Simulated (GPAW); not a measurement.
Crystal: NbB2.

```
CELL_PARAMETERS angstrom
3.08600 0.00000 0.00000
-1.54300 2.67255 0.00000
0.00000 0.00000 3.30600
ATOMIC_POSITIONS crystal
Nb 0.00000 0.00000 0.00000
B 0.66667 0.33333 0.50000
B 0.33333 0.66667 0.50000
```

* Program: GPAW 26.7.0
* Task: relaxation of cell and atoms
* Functional: RPBE
* Dispersion: D4
* Potentials or basis: the program's PAW data sets (release 1.2.1) made for this functional
* Cutoff: 800 eV
* Basis: pw
* k mesh: 10 × 10 × 8
* Occupations: fermi-dirac, width 0.05 eV
* Spin: no spin polarisation

At the start: pressure -6.5 GPa; volume 9.09 Å³/atom.

Task: Where does the relaxation end?

Result: Over 5 steps the energy falls by 5.4 meV/atom and the volume is 8.88 Å³/atom (-2.3 %); space group P6/mmm (No. 191, to 0.05 Å).

Step by step:
| step | energy change (eV) | largest force (eV/Å) | pressure (GPa) | volume (Å³) |
| --- | --- | --- | --- | --- |
| 1 | 0.0000 | 0.0000 | -6.52 | 27.27 |
| 2 | -0.0055 | 0.0000 | -5.05 | 27.12 |
| 3 | -0.0144 | 0.0000 | 0.63 | 26.60 |
| 4 | -0.0148 | 0.0000 | 0.51 | 26.61 |
| 5 | -0.0161 | 0.0000 | 0.00 | 26.63 |

Final structure:
```
Nb B
1.0
     3.07761    0.00002    0.00000
    -1.53879    2.66530    0.00000
     0.00000    0.00000    3.24698
Nb B
1 2
Direct
  0.00000 0.00000 0.00000
  0.66667 0.33333 0.50000
  0.33333 0.66667 0.50000
```

Caveat: the real-space grid changes only in steps as the cell moves; pairwise dispersion overbinds metals, which lowers pressure and volume.

Timing: the RPBE+D4 cell relaxation behind this (3 atoms in its input) took 6.1 min (wall time) on one thread of Arm Neoverse V1. The host was shared with other jobs, which can slow a run.
